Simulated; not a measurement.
# CsH under compression and expansion

```
Cs H
1.0
     0.00000    3.18800    3.18800
     3.18800    0.00000    3.18800
     3.18800    3.18800    0.00000
Cs H
1 1
Direct
  0.00000 0.00000 0.00000
  0.50000 0.50000 0.50000
```

The cell is COD entry 9008622, as deposited and not checked against the literature; nothing was relaxed.

Spin–orbit coupling is left out, though it moves levels of the heavy atoms by tenths of an eV or more.

Methods: DFT, PBEsol, all-electron LAPW, scalar-relativistic; DFT, PBEsol, PAW with the program's default frozen-core files, scalar-relativistic.

For LAPW: a Γ-centred 8×8×8 k mesh, Fermi–Dirac smearing of 0.03 eV, basis error target 0.5 meV/atom, no spin polarisation. PAW takes a cutoff of 420 eV at this cell (files made with PBE, cores remade for this functional). The runs share mesh, smearing and spin set-up. Plane-wave (PAW) pressures include the program's estimate of the Pulay term.

The cell above is scaled evenly, with fractional coordinates and shape held.

```csv
V/V(cell),V (Å³/atom),"P, LAPW (GPa)","P, PAW (GPa)","gap on the k mesh, LAPW (eV)","free energy over the lowest listed, PAW (meV/atom)"
0.9400,30.457,0.04,0.04,2.06,0.0
0.9600,31.105,?,?,?,?
0.9800,31.753,-0.35,-0.35,2.12,1.3
0.9900,32.077,-0.44,-0.44,2.13,2.1
1.0000,32.401,-0.52,-0.52,2.15,3.1
1.0100,32.725,-0.60,-0.60,2.16,4.2
1.0200,33.049,-0.68,-0.68,2.17,5.5
1.0400,33.697,-0.82,-0.82,2.19,8.6
1.0600,34.345,-0.94,-0.94,2.21,12.1
```

Task: Fill in the row V/V(cell) = 0.9600.

Result: P, LAPW (GPa) = -0.17, P, PAW (GPa) = -0.17, gap on the k mesh, LAPW (eV) = 2.09, free energy over the lowest listed, PAW (meV/atom) = 0.3.

Task: What do Birch–Murnaghan fits to the pressures give?

Result: LAPW: V0 = 30.58 Å³/atom, B0 = 10 GPa, B0′ = 3.7; PAW: V0 = 30.58 Å³/atom, B0 = 10 GPa, B0′ = 3.7.

PAW's V0 lies 0.00 % from the all-electron value and its B0 0.1 %. Symmetry fixes shape and coordinates here, so this is the relaxed modulus.

Cost: 18 timed runs behind this (inputs of 2 atoms) needed 1.7 to 9.8 s of wall time each (median 2.4 s), on one thread of Arm Neoverse V2 or Intel Xeon 6975P-C (Granite Rapids). Launch command: `dft run input.yaml --threads 1 --pin off --max-ram 3072MiB --backend cpu --events-out ev --progress --plain --runs-dir out`. The hosts were shared, and the program was a development build.
